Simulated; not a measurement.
# Li₄H₆Ru: do the settings matter for the field gradients?

Cell: a computed structure from the Materials Project (it need not be an observed phase), taken as it stands.

```cif
data_Li4H6Ru
_symmetry_space_group_name_H-M 'R-3c:H'
_symmetry_Int_Tables_number 167
_cell_length_a 8.0898
_cell_length_b 8.0898
_cell_length_c 9.8599
_cell_angle_alpha 90.000
_cell_angle_beta 90.000
_cell_angle_gamma 120.000
loop_
_atom_site_label
_atom_site_type_symbol
_atom_site_symmetry_multiplicity
_atom_site_Wyckoff_symbol
_atom_site_fract_x
_atom_site_fract_y
_atom_site_fract_z
Li1 Li 6 a 0.0000 0.0000 0.2500
Li3 Li 18 e 0.0514 0.7181 0.5833
H H 36 f 0.1484 0.1888 0.3994
Ru Ru 6 b 0.0000 0.0000 0.5000
```

One atom of each set is listed; the run and its k-mesh use a cell of 22 atoms with edges of 5.71, 5.71, 5.71 Å.

Reference run. Level of theory: DFT, PBE, plane waves and PAW, scalar-relativistic, 420 eV cutoff, Γ-centred 5×5×5 k-points, Fermi–Dirac smearing 0.05 eV.

Q: The input is changed as follows: `basis.ecutrho_ratio`: not typed → 12. What happens to V_zz (10²¹ V/m²) and η?

A: 

| site | V_zz reference | η reference | V_zz changed | η changed |
| --- | --- | --- | --- | --- |
| Li1 | -0.35 | 0.00 | -0.35 | 0.00 |
| Li3 | -0.28 | 0.22 | -0.28 | 0.23 |
| H | 0.92 | 0.10 | 0.92 | 0.10 |
| Ru | 1.71 | 0.00 | 1.71 | 0.00 |

No V_zz moves by more than 0.01. SCF iterations: 6 and 6.

On the reference run: Without spin–orbit coupling (the program notes it for Ru) the gradients can shift by some per cent, and by up to a factor of two, as the program warns. With these PAW files V_zz is typically within 2 to 3 % of all-electron values, but misses above 10 % occur on Li, Ru.

Of two timed runs behind this (inputs of 22 atoms), the shorter needed 10 s of wall time and the longer 13 s, on one thread of Intel Xeon 6975P-C (Granite Rapids). Launch command: `dft run input.yaml --threads 1 --pin off --max-ram 2560MiB --backend cpu --events-out ev --progress --plain --runs-dir out`. The hosts were shared with other jobs. The program was a development build.
